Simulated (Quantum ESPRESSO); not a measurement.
# HfS2: phonon spectrum and thermodynamics under several settings

```
Hf S
1.0
     3.63966    0.00000    0.00000
    -1.81983    3.15204    0.00000
     0.00000    0.00000    6.05556
Hf S
1 2
Direct
  0.00000 0.00000 0.00000
  0.33333 0.66667 0.23605
  0.66667 0.33333 0.76395
```

The cell is a database's computed one.

All runs used Quantum ESPRESSO 7.5; k mesh 4 × 4 × 2, shifted; relaxed cell; no spin polarisation; cutoff 789 eV; occupations smeared at first, fixed for the response; q mesh 2 × 2 × 2.

```csv
level,potentials,volume (Å³/atom),highest frequency (cm⁻¹),zero-point energy (meV/atom),entropy at room temperature (k_B/atom)
LDA,PseudoDojo 0.4.1 SR LDA standard,?,?,?,?
PBE,PseudoDojo 0.4.1 SR PBE standard,25.40,324,36.7,3.82
PBEsol,PseudoDojo 0.4.1 SR PBEsol standard,22.17,329,37.6,3.72
```

Problem. What stands in the row left open?

Solution. Volume 20.73 Å³/atom; highest frequency 337 cm⁻¹; zero-point energy 38.5 meV/atom; entropy at room temperature 3.64 k_B/atom.

Caveats: all runs use coarse meshes; the layers were relaxed without a dispersion term, so their spacing and the soft interlayer modes are unreliable; this functional lacks dispersion, which binds the layers, so the pressure and a relaxed spacing across them are unreliable (some runs).

For the row left open. Caveat: the k mesh is coarse (spacing up to 0.52 Å⁻¹), so the values aren't converged; the layers were relaxed without a dispersion term, so their spacing and the soft interlayer modes are unreliable; the q mesh is small, so phonon branches between its points and thermal values are rough.

Run times: 3 timed runs behind this took 14 to 16 min of wall time each, on one thread of Arm Neoverse V2. The hosts were shared with other jobs, which can slow a run.
